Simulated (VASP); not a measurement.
# ZrS3 (P1) in VASP: convergence with ENAUG

Aim: find how far ENAUG must go before the results for ZrS3 settle, at PBE. This setting moves, with any that are tied to it; all else stays.

All numbers are computed with VASP 6.6.1; they aren't measurements. Logs are shortened: lines on timing, memory, paths and dates and some standing lists are left out, and cuts for length are marked.

## 1. The cell of the first run

The typed cell holds 8 atoms: a = 5.178 Å, b = 3.652 Å, c = 9.198 Å, α = 90.00°, β = 97.42°, γ = 90.00°.

The cell comes from a database or a generator and needn't be the stable form of this composition.

The cell isn't the ideal one: atoms moved at random, drawn with an rms of 0.02 Å.

## 2. With ENAUG 300

File INCAR:

```
SYSTEM = ZrS3
PREC = Medium
ENCUT = 900
EDIFF = 1E-7
ISMEAR = 0
SIGMA = 0.02
LREAL = .FALSE.
LASPH = .TRUE.
NELM = 100
ALGO = Fast
ISIF = 2
LWAVE = .FALSE.
LCHARG = .FALSE.
GGA = PE
ENAUG = 300
```

File KPOINTS:

```
regular mesh
0
G
  4 5 3
  0 0 0
```

File POSCAR:

```
ZrS3
1.0
    5.1784842734      0.0000000000      0.0000000000
    0.0000000000      3.6516246600      0.0000000000
   -1.1882176588      0.0000000000      9.1208161970
Zr S
2 6
Direct
    0.7154800000      0.2442380000      0.3484110000
    0.2886060000      0.7501840000      0.6529390000
    0.4742820000      0.7500500000      0.1771530000
    0.5231680000      0.2508240000      0.8239320000
    0.7607330000      0.7523430000      0.5532060000
    0.2382180000      0.2489150000      0.4450700000
    0.1255830000      0.2533160000      0.8242360000
    0.8750390000      0.7502270000      0.1733850000
```

Potentials or basis: VASP PAW PBE potentials, release 64 (Zr_sv, S_h).

On the command line:

```bash
$ cat potpaw_PBE.64/Zr_sv/POTCAR potpaw_PBE.64/S_h/POTCAR > POTCAR
$ mpirun -np 1 vasp_std > vasp.out
```

It took 4.7 min on 1 thread of Intel Xeon 6975P-C (Granite Rapids), shared host; peak memory 0.4 GiB.

What came out:

| Quantity | Value |
| --- | --- |
| Free energy | -51.5327 eV |
| Pressure | 0.5 GPa |
| Largest force | 0.402 eV/Å |
| Band gap on the k mesh | 1.13 eV, indirect (least direct gap 1.20 eV) |

## 3. With ENAUG 400

INCAR, as its differences from that of step 2:

```diff
@@ -14,2 +14,2 @@
 GGA = PE
-ENAUG = 300
+ENAUG = 400
```

KPOINTS is that of step 2.

POSCAR is that of step 2.

Potentials or basis: VASP PAW PBE potentials, release 64 (Zr_sv, S_h).

On the command line:

```bash
$ cat potpaw_PBE.64/Zr_sv/POTCAR potpaw_PBE.64/S_h/POTCAR > POTCAR
$ mpirun -np 1 vasp_std > vasp.out
```

Wall time 4.7 min (1 thread of Intel Xeon 6975P-C (Granite Rapids), shared host); peak memory 0.39 GiB.

What came out:

```yaml
Free_energy: -51.5327 eV
Pressure: 0.5 GPa
Largest_force: 0.402 eV/Å
Band_gap_on_the_k_mesh: 1.13 eV, indirect (least direct gap 1.20 eV)
```

## 4. With ENAUG 500

INCAR, as its differences from that of step 3:

```diff
@@ -14,2 +14,2 @@
 GGA = PE
-ENAUG = 400
+ENAUG = 500
```

KPOINTS is that of step 3.

POSCAR is that of step 3.

On the command line:

```bash
$ cat potpaw_PBE.64/Zr_sv/POTCAR potpaw_PBE.64/S_h/POTCAR > POTCAR
$ mpirun -np 1 vasp_std > vasp.out
```

Wall time 4.8 min (1 thread of Intel Xeon 6975P-C (Granite Rapids), shared host); peak memory 0.4 GiB.

What came out:

```yaml
Free_energy: -51.5327 eV
Pressure: 0.5 GPa
Largest_force: 0.402 eV/Å
Band_gap_on_the_k_mesh: 1.13 eV, indirect (least direct gap 1.20 eV)
```

## 5. With ENAUG 700

INCAR, as its differences from that of step 4:

```diff
@@ -14,2 +14,2 @@
 GGA = PE
-ENAUG = 500
+ENAUG = 700
```

KPOINTS is that of step 4.

POSCAR is that of step 4.

On the command line:

```bash
$ cat potpaw_PBE.64/Zr_sv/POTCAR potpaw_PBE.64/S_h/POTCAR > POTCAR
$ mpirun -np 1 vasp_std > vasp.out
```

Run time: 4.6 min. Hardware: 1 thread of Intel Xeon 6975P-C (Granite Rapids), shared host; peak memory 0.4 GiB.

What came out:

```yaml
Free_energy: -51.5324 eV
Pressure: 0.5 GPa
Largest_force: 0.403 eV/Å
Band_gap_on_the_k_mesh: 1.13 eV, indirect (least direct gap 1.20 eV)
```

## 6. With ENAUG 900

INCAR, as its differences from that of step 5:

```diff
@@ -14,2 +14,2 @@
 GGA = PE
-ENAUG = 700
+ENAUG = 900
```

KPOINTS is that of step 5.

POSCAR is that of step 5.

Potentials or basis: VASP PAW PBE potentials, release 64 (Zr_sv, S_h).

On the command line:

```bash
$ cat potpaw_PBE.64/Zr_sv/POTCAR potpaw_PBE.64/S_h/POTCAR > POTCAR
$ mpirun -np 1 vasp_std > vasp.out
```

Wall time 4.8 min (1 thread of Intel Xeon 6975P-C (Granite Rapids), shared host); peak memory 0.42 GiB.

Results:

```
Free energy            : -51.5323 eV
Pressure               : 0.5 GPa
Largest force          : 0.402 eV/Å
Band gap on the k mesh : 1.13 eV, indirect (least direct gap 1.20 eV)
```

## 7. With ENAUG 1200

INCAR, as its differences from that of step 6:

```diff
@@ -14,2 +14,2 @@
 GGA = PE
-ENAUG = 900
+ENAUG = 1200
```

KPOINTS is that of step 6.

POSCAR is that of step 6.

On the command line:

```bash
$ cat potpaw_PBE.64/Zr_sv/POTCAR potpaw_PBE.64/S_h/POTCAR > POTCAR
$ mpirun -np 1 vasp_std > vasp.out
```

It took 4.8 min on 1 thread of Intel Xeon 6975P-C (Granite Rapids), shared host; peak memory 0.43 GiB.

Results:

| Property | Result |
| --- | --- |
| Free energy | -51.5320 eV |
| Pressure | 0.5 GPa |
| Largest force | 0.402 eV/Å |
| Band gap on the k mesh | 1.13 eV, indirect (least direct gap 1.20 eV) |

## 8. With ENAUG 1600

INCAR, as its differences from that of step 7:

```diff
@@ -14,2 +14,2 @@
 GGA = PE
-ENAUG = 1200
+ENAUG = 1600
```

KPOINTS is that of step 7.

POSCAR is that of step 7.

Potentials or basis: VASP PAW PBE potentials, release 64 (Zr_sv, S_h).

On the command line:

```bash
$ cat potpaw_PBE.64/Zr_sv/POTCAR potpaw_PBE.64/S_h/POTCAR > POTCAR
$ mpirun -np 1 vasp_std > vasp.out
```

OUTCAR:

```text
SYSTEM = ZrS3
   PREC = Medium
   ENCUT = 900
   EDIFF = 1E-7
   ISMEAR = 0
   LREAL = .FALSE.
   LASPH = .TRUE.
   NELM = 100
   ISIF = 2
   GGA = PE

 ion  position               nearest neighbor table
   1  0.715  0.244  0.348-   5 2.59   3 2.61   8 2.62   5 2.63   3 2.64   8 2.65   6 2.73   6 2.74

   2  0.289  0.750  0.653-   4 2.60   4 2.61   7 2.61   6 2.63   7 2.63   6 2.64   5 2.72   5 2.77

   3  0.474  0.750  0.177-   8 2.08   1 2.61   1 2.64
   4  0.523  0.251  0.824-   7 2.06   2 2.60   2 2.61
   5  0.761  0.752  0.553-   1 2.59   1 2.63   2 2.72   2 2.77
   6  0.238  0.249  0.445-   2 2.63   2 2.64   1 2.73   1 2.74
   7  0.126  0.253  0.824-   4 2.06   2 2.61   2 2.63
   8  0.875  0.750  0.173-   3 2.08   1 2.62   1 2.65

  LATTYP: Found a simple monoclinic cell.
 ALAT       =     5.1784842734
 B/A-ratio  =     0.7051531814
 C/A-ratio  =     1.7761738418
 COS(beta)  =    -0.1291837451

  Lattice vectors:

 A1 = (   5.1784842734,   0.0000000000,   0.0000000000)
 A2 = (   0.0000000000,   3.6516246600,   0.0000000000)
 A3 = (  -1.1882176588,   0.0000000000,   9.1208161970)

Analysis of symmetry for initial positions (statically):
=====================================================================
 Subroutine PRICEL returns:
 Original cell was already a primitive cell.

 Routine SETGRP: Setting up the symmetry group for a
 simple monoclinic supercell.

 Subroutine GETGRP returns: Found  1 space group operations
 (whereof  1 operations were pure point group operations)
 out of a pool of  4 trial point group operations.

The static configuration has the point symmetry C_1 .

Analysis of symmetry for dynamics (positions and initial velocities):
=====================================================================
 Subroutine PRICEL returns:
 Original cell was already a primitive cell.

 Routine SETGRP: Setting up the symmetry group for a
 simple monoclinic supercell.

 Subroutine GETGRP returns: Found  1 space group operations
 (whereof  1 operations were pure point group operations)
 out of a pool of  4 trial point group operations.

The dynamic configuration has the point symmetry C_1 .

 Subroutine INISYM returns: Found  1 space group operations
 (whereof  1 operations are pure point group operations),
 and found     1 'primitive' translations

[... 88 lines left out ...]
   k-points           NKPTS =     31   k-points in BZ     NKDIM =     31   number of bands    NBANDS=     36
   number of dos      NEDOS =    301   number of ions     NIONS =      8
   total plane-waves  NPLWV =  78400
   dimension x,y,z NGX =    40 NGY =   28 NGZ =   70
   dimension x,y,z NGXF=    70 NGYF=   48 NGZF=  120
   ions per type =               2   6
   NGX,Y,Z   is equivalent  to a cutoff of  12.84, 12.75, 12.65 a.u.
   NGXF,Y,Z  is equivalent  to a cutoff of  22.47, 21.85, 21.69 a.u.
 SYSTEM =  ZrS3
   PREC   = medium    normal or accurate (medium, high low for compatibility)
   ISTART =      0    job   : 0-new  1-cont  2-samecut
   ICHARG =      2    charge: 1-file 2-atom 10-const
   ISPIN  =      1    spin polarized calculation?
   LNONCOLLINEAR =      F non collinear calculations
   LSORBIT =      F    spin-orbit coupling
   LASPH  =      T    aspherical Exc in radial PAW
   ENCUT  =  900.0 eV  66.15 Ry    8.13 a.u.  12.67  8.93 22.50*2*pi/ulx,y,z
   NELM   =    100;   NELMIN=  2; NELMDL= -5     # of ELM steps
   EDIFF  = 0.1E-06   stopping-criterion for ELM
   LREAL  =      F    real-space projection
[... 7 lines left out ...]
   TEBEG  =    0.0;   TEEND  =   0.0 temperature during run
   PSTRESS=    0.0 pullay stress
   NELECT =      60.0000    total number of electrons
   NUPDOWN=      -1.0000    fix difference up-down
   EMIN   =  10.00;   EMAX   =-10.00  energy-range for DOS
   EFERMI =   0.00;   METHOD = LEGACY
   ISMEAR =     0;   SIGMA  =   0.02  broadening in eV -4-tet -1-fermi 0-gaus
   EFERMI_NEDOS =   21; number of points for ismear=-14 and -15
   IALGO  =     68    algorithm
   IMIX   =      4    mixing-type and parameters
     AMIX     =   0.40;   BMIX     =  1.00
     AMIX_MAG =   1.60;   BMIX_MAG =  1.00
  volume/ion in A,a.u.               =      21.56       145.49
  Fermi-wavevector in a.u.,A,eV,Ry     =   1.151378  2.175788 18.036838  1.325670
  Thomas-Fermi vector in A             =   2.288036
   LORBIT       =      0    0 simple, 1 ext, 2 COOP (PROOUT), +10 PAW based schemes
   GGA     = PE    functional components
   LHFCALC =     F    Hartree Fock is set to
   AEXX    =    0.0000 exact exchange contribution
   IVDW    =     0    specifies the selected vdW correction
   LEPSILON=     F    determine dielectric tensor
   LRPA    =     F    only Hartree local field effects (RPA)
 non-spin polarized calculation
 RMM-DIIS sequential band-by-band and
 Gauss-broadening in eV      SIGMA  =   0.02
  energy-cutoff  :      900.00
  volume of cell :      172.47
 maximum number of plane-waves:     10600
   NGX = 25   NGY = 17   NGZ = 45

 number of electron      60.0000002 magnetization

 Free energy of the ion-electron system (eV)
  ---------------------------------------------------
  ext. energy  EPLUGINS =         0.00000000
  ---------------------------------------------------
  free energy    TOTEN  =       -51.53189041 eV

  energy without entropy =      -51.53189041  energy(sigma->0) =      -51.53189041

 E-fermi :   5.3612     XC(G=0):  -9.7187

 val. band max:        5.2137589397   @ k =   0.2500   0.0000  -0.0000
 cond. band min:       6.3440963637   @ k =   0.0000   0.0000   0.3333
 fundamental gap:      1.1303374240
 Fermi energy:         5.3611893199

 k-point     1 :       0.0000    0.0000    0.0000
  band No.  band energies     occupation
      1     -43.4579      2.00000
      2     -43.4381      2.00000
      3     -21.6130      2.00000
      4     -21.5672      2.00000
      5     -21.4646      2.00000
      6     -21.4399      2.00000
[... 925 lines left out ...]
     35       9.0811      0.00000
     36       9.8817      0.00000

 [... further k-points ...]
[... 5 lines left out ...]
  --------------------------------------------------------------------------------------
  -------------------------------------------------------------------------------------
  Total        1.0427480      0.2927581      0.4068287      0.0270049     -0.0996097      0.2294665
  in kB        9.6865126      2.7195493      3.7791984      0.2508594     -0.9253148      2.1316082
  external PRESSURE =       5.3950867 kB  Pullay stress =       0.0000000 kB

 VOLUME and BASIS-vectors are now :
 -----------------------------------------------------------------------------
  energy-cutoff  :      900.00
  volume of cell :      172.47
      direct lattice vectors                 reciprocal lattice vectors
     5.178484273  0.000000000  0.000000000     0.193106698  0.000000000  0.025157046
     0.000000000  3.651624660  0.000000000     0.000000000  0.273850708  0.000000000
    -1.188217659  0.000000000  9.120816197     0.000000000  0.000000000  0.109639311

 POSITION                                       TOTAL-FORCE (eV/Angst)
 -----------------------------------------------------------------------------------
      3.29111      0.89187      3.17779         0.050215      0.204377     -0.108564
      0.71871      2.73939      5.95534        -0.242683      0.041386     -0.317949
      2.24557      2.73890      1.61578         0.022444     -0.059491      0.038311
      1.73021      0.91592      7.51493         0.394303     -0.022614      0.053142
      3.28211      2.74727      5.04569         0.150067     -0.081736      0.056275
      0.70477      0.90894      4.05940        -0.025381      0.007173      0.195998
     -0.32904      0.92501      7.51771        -0.278335     -0.036508     -0.046734
      4.32536      2.73955      1.58141        -0.070630     -0.052587      0.129521
 -----------------------------------------------------------------------------------
    total drift:                                0.000092     -0.000324      0.000028

  FREE ENERGIE OF THE ION-ELECTRON SYSTEM (eV)
  ---------------------------------------------------
  free  energy   TOTEN  =       -51.5318904053 eV

  energy  without entropy=      -51.5318904053  energy(sigma->0) =      -51.53189041
```

OSZICAR:

```text
N       E                     dE             d eps       ncg     rms          rms(c)
DAV:   1     0.596173437836E+03    0.59617E+03   -0.38893E+04  2232   0.233E+03
DAV:   2    -0.128024988007E+01   -0.59745E+03   -0.58645E+03  2684   0.446E+02
DAV:   3    -0.507993963123E+02   -0.49519E+02   -0.48980E+02  3192   0.110E+02
[... 22 lines left out ...]
RMM:  26    -0.515318900467E+02    0.18150E-06   -0.22966E-06  3314   0.560E-03    0.164E-02
RMM:  27    -0.515318900736E+02   -0.26915E-07   -0.13596E-06  2886   0.492E-03    0.132E-02
RMM:  28    -0.515318901703E+02   -0.96657E-07   -0.32165E-06  3951   0.774E-03    0.566E-03
RMM:  29    -0.515318903906E+02   -0.22032E-06   -0.52458E-07  2383   0.363E-03    0.350E-03
RMM:  30    -0.515318904053E+02   -0.14698E-07   -0.41460E-07  2092   0.256E-03
   1 F= -.51531890E+02 E0= -.51531890E+02  d E =-.946409E-27
```

stdout:

```text
POSCAR found type information on POSCAR ZrS
 POSCAR found :  2 types and       8 ions
[... 30 lines left out ...]
 num prob  num prob  num prob  num prob  num prob  num prob  num prob  num prob  num prob  num prob  num prob  num prob  num prob  num prob  num prob  num prob  num prob  num prob  num prob  num prob  num prob  num prob  num prob  num prob  num prob  num prob  num prob  num prob  num prob  num prob  num prob  num prob  num prob WARNING in EDDRMM: call to ZHEGV failed, returncode =   6  3     12
 num prob  num prob WARNING in EDDRMM: call to ZHEGV failed, returncode =   8  4      4
 num prob  num prob  num prob  num prob  num prob  num prob RMM:  30    -0.515318904053E+02   -0.14698E-07   -0.41460E-07  2092   0.256E-03
```

Wall time 5 min (1 thread of Intel Xeon 6975P-C (Granite Rapids), shared host); peak memory 0.46 GiB.

What came out:

```
Free energy            : -51.5319 eV
Pressure               : 0.5 GPa
Largest force          : 0.402 eV/Å
Band gap on the k mesh : 1.13 eV, indirect (least direct gap 1.20 eV)
```

## 9. The series at a glance

| ENAUG | energy less the tightest run, at zero smearing (meV/atom) | SCF cycles | CPU time (s) | peak memory (GiB) |
| --- | --- | --- | --- | --- |
| 300 | -0.10 | 30 | 280 | 0.4 |
| 400 | -0.10 | 30 | 280 | 0.39 |
| 500 | -0.10 | 30 | 290 | 0.4 |
| 700 | -0.06 | 29 | 270 | 0.4 |
| 900 | -0.05 | 30 | 290 | 0.42 |
| 1200 | -0.02 | 30 | 290 | 0.43 |
| 1600 | 0.00 | 30 | 300 | 0.46 |

Against the tightest run, the energy stays within 1 meV/atom from 300 on. The tightest run that finished is the yardstick and may itself not be fully converged.

Caveats: an odd mesh through Γ misses points on the zone boundary, where band edges often lie.
